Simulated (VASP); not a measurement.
# CaF2 (fluorite) (Fm-3m) in VASP: single point with RPBE

Aim: the single point of CaF2 (fluorite) with RPBE.

Program: VASP 6.6.1. These are calculated values, not measurements. Logs are shortened: lines on timing, memory, paths and dates and some standing lists are left out, and cuts for length are marked.

### 1 Starting point

Symmetry: Fm-3m, No. 225, cubic system. The conventional cell has a = 5.611 Å, b = 5.611 Å, c = 5.611 Å, α = 90.00°, β = 90.00°, γ = 90.00°. Around Ca (site symmetry m-3m) lie 8 F at 2.43 Å. Around F (site symmetry -43m) lie 4 Ca at 2.43 Å.

### 2 Single point, RPBE

Input file INCAR:

```
SYSTEM = CaF2
  PREC = Accurate
  ENCUT = 520
  EDIFF = 1E-6
  ISMEAR = -1
  SIGMA = 0.05
  LREAL = .FALSE.
  LASPH = .TRUE.
  NELM = 100
  ALGO = Normal
  ISIF = 2
  LWAVE = .FALSE.
  LCHARG = .TRUE.
  GGA = RP
  LELF = .TRUE.
  LVHAR = .TRUE.
  NBANDS = 19
```

Input file KPOINTS:

```
regular mesh
0
G
  8 8 8
  0 0 0
```

Input file POSCAR:

```
CaF2
1.0
    0.0000000000      2.8054574924      2.8054574924
    2.8054574924      0.0000000000      2.8054574924
    2.8054574924      2.8054574924      0.0000000000
Ca F
1 2
Direct
    0.0000000000      0.0000000000      0.0000000000
    0.2500000000      0.2500000000      0.2500000000
    0.7500000000      0.7500000000      0.7500000000
```

Potentials or basis: VASP PAW PBE potentials, release 64 (Ca_sv, F).

On the command line:

```sh
$ cat potpaw_PBE.64/Ca_sv/POTCAR potpaw_PBE.64/F/POTCAR > POTCAR
$ mpirun -np 1 vasp_std > vasp.out
```

OUTCAR:

```text
SYSTEM = CaF2
   PREC = Accurate
   ENCUT = 520
   EDIFF = 1E-6
   ISMEAR = -1
   LREAL = .FALSE.
   LASPH = .TRUE.
   NELM = 100
   ISIF = 2
   GGA = RP

 ion  position               nearest neighbor table
   1  0.000  0.000  0.000-   3 2.43   3 2.43   3 2.43   2 2.43   3 2.43   2 2.43   2 2.43   2 2.43

   2  0.250  0.250  0.250-   1 2.43   1 2.43   1 2.43   1 2.43
   3  0.750  0.750  0.750-   1 2.43   1 2.43   1 2.43   1 2.43

  LATTYP: Found a face centered cubic cell.
 ALAT       =     5.6109149848

  Lattice vectors:

 A1 = (   0.0000000000,   2.8054574924,   2.8054574924)
 A2 = (   2.8054574924,   0.0000000000,   2.8054574924)
 A3 = (   2.8054574924,   2.8054574924,   0.0000000000)

Analysis of symmetry for initial positions (statically):
=====================================================================
 Subroutine PRICEL returns:
 Original cell was already a primitive cell.

 Routine SETGRP: Setting up the symmetry group for a
 face centered cubic supercell.

 Subroutine GETGRP returns: Found 48 space group operations
 (whereof 48 operations were pure point group operations)
 out of a pool of 48 trial point group operations.

The static configuration has the point symmetry O_h .

Analysis of symmetry for dynamics (positions and initial velocities):
=====================================================================
 Subroutine PRICEL returns:
 Original cell was already a primitive cell.

 Routine SETGRP: Setting up the symmetry group for a
 face centered cubic supercell.

 Subroutine GETGRP returns: Found 48 space group operations
 (whereof 48 operations were pure point group operations)
 out of a pool of 48 trial point group operations.

The dynamic configuration has the point symmetry O_h .

 Subroutine INISYM returns: Found 48 space group operations
 (whereof 48 operations are pure point group operations),
 and found     1 'primitive' translations

----------------------------------------------------------------------------------------

                                     Primitive cell

  volume of cell :      44.1612

  direct lattice vectors                    reciprocal lattice vectors
     0.000000000  2.805457492  2.805457492    -0.178224051  0.178224051  0.178224051
     2.805457492  0.000000000  2.805457492     0.178224051 -0.178224051  0.178224051
     2.805457492  2.805457492  0.000000000     0.178224051  0.178224051 -0.178224051

  length of vectors
     3.967516034  3.967516034  3.967516034     0.308693112  0.308693112  0.308693112

  position of ions in fractional coordinates (direct lattice)
     0.000000000  0.000000000  0.000000000
     0.250000000  0.250000000  0.250000000
     0.750000000  0.750000000  0.750000000

  ion indices of the primitive-cell ions
   primitive index   ion index
                 1           1
                 2           2
                 3           3

----------------------------------------------------------------------------------------

 KPOINTS: regular mesh

Automatic generation of k-mesh.
 Grid dimensions read from file:
 generate k-points for:    8    8    8

 Generating k-lattice:

  Cartesian coordinates                     Fractional coordinates (reciprocal lattice)
    -0.022278006  0.022278006  0.022278006     0.125000000  0.000000000  0.000000000
     0.022278006 -0.022278006  0.022278006     0.000000000  0.125000000  0.000000000
     0.022278006  0.022278006 -0.022278006     0.000000000  0.000000000  0.125000000

  Length of vectors
     0.038586639  0.038586639  0.038586639

  Shift w.r.t. Gamma in fractional coordinates (k-lattice)
     0.000000000  0.000000000  0.000000000

 Subroutine IBZKPT returns following result:
 ===========================================

 Found     29 irreducible k-points:

 Following reciprocal coordinates:
            Coordinates               Weight
  0.000000  0.000000  0.000000      1.000000
  0.125000  0.000000  0.000000      8.000000
  0.250000  0.000000  0.000000      8.000000
  0.375000  0.000000  0.000000      8.000000
  0.500000  0.000000  0.000000      4.000000
  0.125000  0.125000  0.000000      6.000000
[... 16 lines left out ...]
  0.500000  0.250000  0.125000     48.000000
 -0.375000  0.250000  0.125000     24.000000
 [... further k-points ...]
   k-points           NKPTS =     29   k-points in BZ     NKDIM =     29   number of bands    NBANDS=     19
   number of dos      NEDOS =    301   number of ions     NIONS =      3
   total plane-waves  NPLWV =  27000
   dimension x,y,z NGX =    30 NGY =   30 NGZ =   30
   dimension x,y,z NGXF=    60 NGYF=   60 NGZF=   60
   ions per type =               1   2
   NGX,Y,Z   is equivalent  to a cutoff of  12.57, 12.57, 12.57 a.u.
   NGXF,Y,Z  is equivalent  to a cutoff of  25.14, 25.14, 25.14 a.u.
 SYSTEM =  CaF2
   PREC   = accura    normal or accurate (medium, high low for compatibility)
   ISTART =      0    job   : 0-new  1-cont  2-samecut
   ICHARG =      2    charge: 1-file 2-atom 10-const
   ISPIN  =      1    spin polarized calculation?
   LNONCOLLINEAR =      F non collinear calculations
   LSORBIT =      F    spin-orbit coupling
   LASPH  =      T    aspherical Exc in radial PAW
   ENCUT  =  520.0 eV  38.22 Ry    6.18 a.u.   7.38  7.38  7.38*2*pi/ulx,y,z
   NELM   =    100;   NELMIN=  2; NELMDL= -5     # of ELM steps
   EDIFF  = 0.1E-05   stopping-criterion for ELM
   LREAL  =      F    real-space projection
   EDIFFG = 0.1E-04   stopping-criterion for IOM
   NSW    =      0    number of steps for IOM
   IBRION =     -1    ionic relax: 0-MD 1-quasi-New 2-CG
   NFREE  =      0    steps in history (QN), initial steepest desc. (CG)
   ISIF   =      2    stress and relaxation
   ISYM   =      2    0-nonsym 1-usesym 2-fastsym
   POTIM  = 0.5000    time-step for ionic-motion
   TEBEG  =    0.0;   TEEND  =   0.0 temperature during run
   PSTRESS=    0.0 pullay stress
   NELECT =      24.0000    total number of electrons
   NUPDOWN=      -1.0000    fix difference up-down
   EMIN   =  10.00;   EMAX   =-10.00  energy-range for DOS
   EFERMI =   0.00;   METHOD = LEGACY
   ISMEAR =    -1;   SIGMA  =   0.05  broadening in eV -4-tet -1-fermi 0-gaus
   EFERMI_NEDOS =   21; number of points for ismear=-14 and -15
   IALGO  =     38    algorithm
   IMIX   =      4    mixing-type and parameters
     AMIX     =   0.40;   BMIX     =  1.00
     AMIX_MAG =   1.60;   BMIX_MAG =  1.00
  volume/ion in A,a.u.               =      14.72        99.34
  Fermi-wavevector in a.u.,A,eV,Ry     =   1.335975  2.524626 24.284063  1.784828
  Thomas-Fermi vector in A             =   2.464637
   LORBIT       =      0    0 simple, 1 ext, 2 COOP (PROOUT), +10 PAW based schemes
   GGA     = RP    functional components
   LHFCALC =     F    Hartree Fock is set to
   AEXX    =    0.0000 exact exchange contribution
   IVDW    =     0    specifies the selected vdW correction
   LEPSILON=     F    determine dielectric tensor
   LRPA    =     F    only Hartree local field effects (RPA)
 non-spin polarized calculation
  energy-cutoff  :      520.00
  volume of cell :       44.16
 maximum number of plane-waves:      1243
 NGX is ok and might be reduce to    30
   NGX = 15   NGY = 15   NGZ = 15

 number of electron      24.0000023 magnetization

 Free energy of the ion-electron system (eV)
  ---------------------------------------------------
  ext. energy  EPLUGINS =         0.00000000
  ---------------------------------------------------
  free energy    TOTEN  =       -16.53849934 eV

  energy without entropy =      -16.53849934  energy(sigma->0) =      -16.53849934

 E-fermi :  -0.0478     XC(G=0):  -8.8123

 val. band max:       -1.1713384039   @ k =   0.5000   0.5000   0.0000
 cond. band min:       5.9685654333   @ k =   0.0000   0.0000   0.0000
 fundamental gap:      7.1399038372
 Fermi energy:        -0.0477788094

 k-point     1 :       0.0000    0.0000    0.0000
  band No.  band energies     occupation
      1     -37.7820      2.00000
      2     -21.0259      2.00000
      3     -20.3885      2.00000
      4     -18.6547      2.00000
      5     -18.6547      2.00000
      6     -18.6547      2.00000
[... 11 lines left out ...]
     18       9.4321      0.00000
     19      15.4376      0.00000

 k-point     2 :       0.1250    0.0000    0.0000
  band No.  band energies     occupation
      1     -37.7791      2.00000
      2     -21.0595      2.00000
      3     -20.4191      2.00000
      4     -18.6588      2.00000
      5     -18.6588      2.00000
      6     -18.5949      2.00000
[... 11 lines left out ...]
     18       9.4008      0.00000
     19      14.7159      0.00000

 k-point     3 :       0.2500    0.0000    0.0000
  band No.  band energies     occupation
      1     -37.7719      2.00000
      2     -21.1160      2.00000
      3     -20.5216      2.00000
      4     -18.6687      2.00000
      5     -18.6687      2.00000
      6     -18.4469      2.00000
[... 11 lines left out ...]
     18       9.3246      0.00000
     19      13.4116      0.00000

 k-point     4 :       0.3750    0.0000    0.0000
  band No.  band energies     occupation
      1     -37.7648      2.00000
      2     -21.1367      2.00000
      3     -20.6592      2.00000
      4     -18.6786      2.00000
      5     -18.6786      2.00000
      6     -18.2964      2.00000
[... 11 lines left out ...]
     18       9.2655      0.00000
     19      12.3039      0.00000

 k-point     5 :       0.5000    0.0000    0.0000
  band No.  band energies     occupation
      1     -37.7618      2.00000
      2     -21.1310      2.00000
      3     -20.7307      2.00000
      4     -18.6827      2.00000
      5     -18.6827      2.00000
      6     -18.2340      2.00000
[... 11 lines left out ...]
     18       9.5108      0.00000
     19      11.8517      0.00000
[... 334 lines left out ...]
      2     -21.3063      2.00000
      3     -20.6269      2.00000
      4     -18.7238      2.00000
      5     -18.7238      2.00000
      6     -18.0988      2.00000
[... 11 lines left out ...]
     18      11.5964      0.00000
     19      13.0495      0.00000

 k-point    22 :       0.3750    0.2500    0.1250
  band No.  band energies     occupation
      1     -37.7666      2.00000
      2     -21.1559      2.00000
      3     -20.5963      2.00000
      4     -18.6830      2.00000
      5     -18.6292      2.00000
      6     -18.3781      2.00000
[... 11 lines left out ...]
     18       9.4867      0.00000
     19      13.7964      0.00000

 k-point    23 :       0.5000    0.2500    0.1250
  band No.  band energies     occupation
      1     -37.7609      2.00000
      2     -21.1289      2.00000
      3     -20.7640      2.00000
      4     -18.6940      2.00000
      5     -18.5535      2.00000
      6     -18.3224      2.00000
[... 11 lines left out ...]
     18      10.2542      0.00000
     19      13.0218      0.00000

 k-point    24 :      -0.3750    0.2500    0.1250
  band No.  band energies     occupation
      1     -37.7585      2.00000
      2     -21.0727      2.00000
      3     -20.8798      2.00000
      4     -18.6990      2.00000
      5     -18.5155      2.00000
      6     -18.3033      2.00000
[... 11 lines left out ...]
     18      11.0266      0.00000
     19      12.3130      0.00000

 [... further k-points ...]
[... 5 lines left out ...]
  --------------------------------------------------------------------------------------
  -------------------------------------------------------------------------------------
  Total        0.0589568      0.0589568      0.0589568      0.0000000      0.0000000      0.0000000
  in kB        2.1389619      2.1389619      2.1389619      0.0000000      0.0000000      0.0000000
  external PRESSURE =       2.1389619 kB  Pullay stress =       0.0000000 kB

 VOLUME and BASIS-vectors are now :
 -----------------------------------------------------------------------------
  energy-cutoff  :      520.00
  volume of cell :       44.16
      direct lattice vectors                 reciprocal lattice vectors
     0.000000000  2.805457492  2.805457492    -0.178224051  0.178224051  0.178224051
     2.805457492  0.000000000  2.805457492     0.178224051 -0.178224051  0.178224051
     2.805457492  2.805457492  0.000000000     0.178224051  0.178224051 -0.178224051

 POSITION                                       TOTAL-FORCE (eV/Angst)
 -----------------------------------------------------------------------------------
      0.00000      0.00000      0.00000        -0.000000      0.000000     -0.000000
      1.40273      1.40273      1.40273        -0.000000     -0.000000     -0.000000
      4.20819      4.20819      4.20819         0.000000      0.000000      0.000000
 -----------------------------------------------------------------------------------
    total drift:                                0.000000     -0.000000      0.000000

  FREE ENERGIE OF THE ION-ELECTRON SYSTEM (eV)
  ---------------------------------------------------
  free  energy   TOTEN  =       -16.5384993391 eV

  energy  without entropy=      -16.5384993391  energy(sigma->0) =      -16.53849934
```

It took 16 s on 1 thread of Intel Xeon Platinum 8559C (Emerald Rapids), shared host; peak memory 0.17 GiB.

What came out:

| Property | Result |
| --- | --- |
| Free energy | -16.5385 eV |
| Pressure | 0.2 GPa |
| Band gap on the k mesh | 7.14 eV, indirect (least direct gap 7.38 eV) |

Levels at points of the mesh, in eV from the valence-band top:
```csv
k point,band 10,band 11,band 12,band 13,band 14,band 15
"(0.00, 0.00, 0.00)",-0.24,-0.24,-0.24,7.14,8.90,8.90
"(0.50, 0.00, 0.00)",-1.11,-0.77,-0.77,9.08,9.08,9.29
"(0.50, 0.50, 0.00)",-0.32,-0.32,0.00,8.05,9.10,9.67
```

Caveat: the PAW data sets were made with another functional, which shifts forces and pressure a little. A k mesh can miss the band edges.
